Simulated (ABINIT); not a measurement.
## NbC (Niobocarbide) in ABINIT: convergence with pawecutdg

The system is NbC (Niobocarbide).

```
CELL_PARAMETERS angstrom
0.00000 2.23455 2.23455
2.23455 0.00000 2.23455
2.23455 2.23455 0.00000
ATOMIC_POSITIONS crystal
Nb 0.00000 0.00000 0.00000
C 0.50000 0.50000 0.50000
```

| Quantity | Value |
| --- | --- |
| Program | ABINIT 10.8.3 (patched build) |
| Task | single point |
| Functional | LDA |
| Potentials or basis | JTH PAW LDA v2.0 |
| Cutoff | 517 eV |
| k mesh | 10 × 10 × 10 |
| Occupations | cold (ABINIT), width 0.1 eV |
| Spin | no spin polarisation |

These are the settings of the first run; the series varies pawecutdg, with any setting tied to it.

Hardware: 1 thread of Arm Neoverse V1, with other jobs on the host.

```tsv
pawecutdg	energy less the tightest run (meV/atom)	pressure (GPa)	SCF cycles	CPU time (s)	peak memory (GiB)
19 Ha	-0.11	-9.64	11	11	0.07
22.8	-0.39	-9.56	11	11	0.07
28.5	0.26	-9.59	11	11	0.08
34.2	0.18	-9.61	11	11	0.08
41.8	-0.02	-9.60	11	11	0.08
51.3	0.02	-9.59	11	11	0.09
62.7	0.00	-9.60	11	12	0.1
```

Against the tightest run, the energy stays within 1 meV/atom from 19 Ha on; the pressure stays within 0.1 GPa from 19 Ha on. The tightest run that finished is the yardstick and may itself not be fully converged.
